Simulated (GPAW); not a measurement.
Wanted: an ASE script for a GPAW 26.7.0 run.

- Task: equation of state
- Functional: PBEsol
- Dispersion: D4
- Potentials or basis: PAW data sets generated in the run's folder for this functional
- Cutoff: 600 eV
- Basis: pw
- k mesh: 10 × 10 × 10
- Occupations: fermi-dirac, width 0.05 eV
- Spin: collinear spin, ferromagnetic start
- Starting moments: [3.0] μB
- Maxiter: 150
- Eos scales: [0.94, 0.96, 0.98, 1.0, 1.02, 1.04, 1.06]

The structure of Fe lies in POSCAR:

```
Fe
1.0
   -1.4430000000      1.4430000000      1.4430000000
    1.4430000000     -1.4430000000      1.4430000000
    1.4430000000      1.4430000000     -1.4430000000
Fe
1
Direct
    0.0000000000      0.0000000000      0.0000000000
```

One way to write it, as run:

run.py

```python
from ase.calculators.mixing import SumCalculator
from ase.eos import EquationOfState
from ase.io import Trajectory, read
from ase.units import GPa
from dftd4.ase import DFTD4
from gpaw import GPAW, PW, setup_paths

setup_paths.insert(0, '.')

atoms = read('POSCAR')
atoms.set_initial_magnetic_moments([3.0])

traj = Trajectory('eos.traj', 'w')
volumes, energies = [], []
for x in [0.94, 0.96, 0.98, 1.0, 1.02, 1.04, 1.06]:
    a = atoms.copy()
    a.set_cell(atoms.cell * x**(1 / 3), scale_atoms=True)
    calc = GPAW(mode=PW(600),
                xc='PBEsol',
                kpts={'size': (10, 10, 10), 'gamma': True},
                occupations={'name': 'fermi-dirac', 'width': 0.05},
                nbands=12,
                convergence={'density': 1e-05, 'energy': 1e-05},
                maxiter=150,
                txt=f'eos-{x:.2f}.txt')
    a.calc = SumCalculator([calc, DFTD4(method='pbesol')])
    energies.append(a.get_potential_energy())
    volumes.append(a.get_volume())
    p = -a.get_stress()[:3].mean() / GPa
    calc.write(f'eos-{x:.2f}.gpw')
    traj.write(a)
    print(f'{x:.2f} {volumes[-1]:10.4f} A^3 {energies[-1]:14.6f} eV {p:9.3f} GPa', flush=True)

v0, e0, B = EquationOfState(volumes, energies, eos='birchmurnaghan').fit()
print(f'V0 = {v0:.4f} A^3, E0 = {e0:.6f} eV, B0 = {B / GPa:.2f} GPa')
```

Potentials or basis: PAW data sets generated in the run's folder for this functional, pw.

The run is started by

```console
$ gpaw-setup -f PBEsol Fe
$ OMP_NUM_THREADS=1 python run.py
```

It gave:

* Equilibrium volume: 10.96 Å³/atom (rough: see the caveat)
* Bulk modulus: 325 GPa (rough)

Caveat: the fit is doubtful: noisy points or a state that changes with volume; the minimum lies near or beyond the end of the volumes run.

Run time: 83 s on 1 thread of Arm Neoverse V2, on a shared host, peak memory 0.2 GiB.
